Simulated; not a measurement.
**Li2O with sulfur replacing O — gradients around a point defect**

Defect: sulfur replacing O, neutral cell, 24 atoms; a supercell of Li2O (antifluorite type, Fm-3m) built from a refined structure from the COD, with all atoms left at the host's positions.

Space group Fm-3m (No. 225); a = 9.2200 Å.

```
site  Wyckoff  site symmetry       x       y       z
 Li1      32f            .3m  0.1250  0.1250  0.1250
 Li4      32f            .3m  0.6250  0.3750  0.3750
   S       4a           m-3m  0.0000  0.0000  0.0000
 O18      24d           m.mm  0.2500  0.2500  0.0000
 O24       4b           m-3m  0.5000  0.5000  0.5000
```

One atom of each set is listed; the run and its k-mesh use a cell of 24 atoms with edges of 6.52, 6.52, 6.52 Å.

All values are calculated (DFT, PBE, plane waves and PAW, scalar-relativistic, 420 eV cutoff, Γ-centred 4×4×4 k-points, Fermi–Dirac smearing 0.01 eV), not measured.

V_zz is the principal component of the electric field gradient with the largest magnitude, η = (V_xx − V_yy)/V_zz and C_Q = eQV_zz/h.

Moments used: Q(33S) = -69.40 mb; Q(7Li) = -40.10 mb; Q(17O) = -25.58 mb.

Problem. List the sites by distance from the defect with their parameters.

Solution. The run is not spin-polarised.

```json
{"site": "S", "atoms alike": "1", "distance (Å)": "0.00", "V_zz (10²¹ V/m²)": "0.00", "η": "–", "C_Q (MHz)": "0"}
{"site": "Li1", "atoms alike": "8", "distance (Å)": "2.00", "V_zz (10²¹ V/m²)": "0.11", "η": "0.00", "C_Q (MHz)": "-0.106"}
{"site": "O18", "atoms alike": "6", "distance (Å)": "3.26", "V_zz (10²¹ V/m²)": "0.11", "η": "0.93", "C_Q (MHz)": "-0.066"}
{"site": "Li4", "atoms alike": "8", "distance (Å)": "3.82", "V_zz (10²¹ V/m²)": "<0.005", "η": "–", "C_Q (MHz)": "≈0"}
{"site": "O24", "atoms alike": "1", "distance (Å)": "4.61", "V_zz (10²¹ V/m²)": "0.00", "η": "–", "C_Q (MHz)": "0"}
```

In the pure host every site is cubic and has no gradient, so all of these come from the defect and its images.

The impurity has 8 Li at 2.00 Å.

The defect repeats with the cell of 24 atoms, so it feels its images. O18, Li4 and O24 lie about as near to a second image as to the first, so V_zz and η there (zeros too) aren't those beside a lone defect. The cell keeps the host's lattice, and with the defect in it the PBE pressure is 12 GPa. The neighbours have not yet relaxed around the defect (largest force 2.5 eV/Å), and relaxing can change the values around it severalfold. Where η is near 1 the sign of V_zz means little.

A run of the calculation behind this (24 atoms in its input) took 12 s of wall time on one thread of Intel Xeon Platinum 8488C (Sapphire Rapids). Command: `dft run input.yaml --threads 1 --pin off --max-ram 2560MiB --backend cpu --events-out ev --progress --plain --runs-dir out`. The machine was shared with other jobs. The program was a development build.
